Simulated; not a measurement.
ScCd:

```
CELL_PARAMETERS angstrom
3.52626 0.00000 0.00000
0.00000 3.52626 0.00000
0.00000 0.00000 3.52626
ATOMIC_POSITIONS crystal
Cd 0.00000 0.00000 0.00000
Sc 0.50000 0.50000 0.50000
```

The cell comes from a database or a generator and needn't be the stable form of this composition.

| Property | Result |
| --- | --- |
| Program | unnamed code |
| Task | single point |
| Functional | PBE |
| Potentials or basis | all-electron LAPW, scalar-relativistic |
| Cutoff | 199 eV (chosen from the basis error) |
| Basis error allowed | 0.001 eV/atom |
| k mesh | 8 × 8 × 8 |
| Occupations | fermi-dirac, width 0.05 eV |
| Spin | no spin polarisation |

On this cell: pressure 1.0 GPa; largest force zero by symmetry; band gap on the k mesh none (metal or under the smearing width).

The same run follows on a disturbed copy (atoms moved at random, drawn with an rms of 0.05 Å):

```
Cd Sc
1.0
     3.52626    0.00000    0.00000
     0.00000    3.52626    0.00000
     0.00000    0.00000    3.52626
Cd Sc
1 1
Direct
  0.00858 0.00888 0.00529
  0.50204 0.51411 0.50835
```

Task: What does the disturbed cell give?

Result: The energy (extrapolated to zero smearing) moves by +0.8 meV/atom; pressure 1.0 GPa; largest force 0.110 eV/Å; band gap on the k mesh none (metal or under the smearing width).

Forces in eV/Å, atoms in the order of the input:
```
Cd  -0.081  0.064  0.038
Sc   0.081 -0.064 -0.038
```

Of two timed runs behind this (PBE single point; inputs of 2 atoms), the shorter took 5.4 s of wall time and the longer 49 s, on one thread of Intel Xeon Platinum 8488C (Sapphire Rapids). Launch command: `dft run input.yaml --threads 1 --pin off --max-ram 3072MiB --backend cpu --events-out ev --progress --plain --runs-dir out`. The hosts were shared, so the times are rough. The program was a development build.
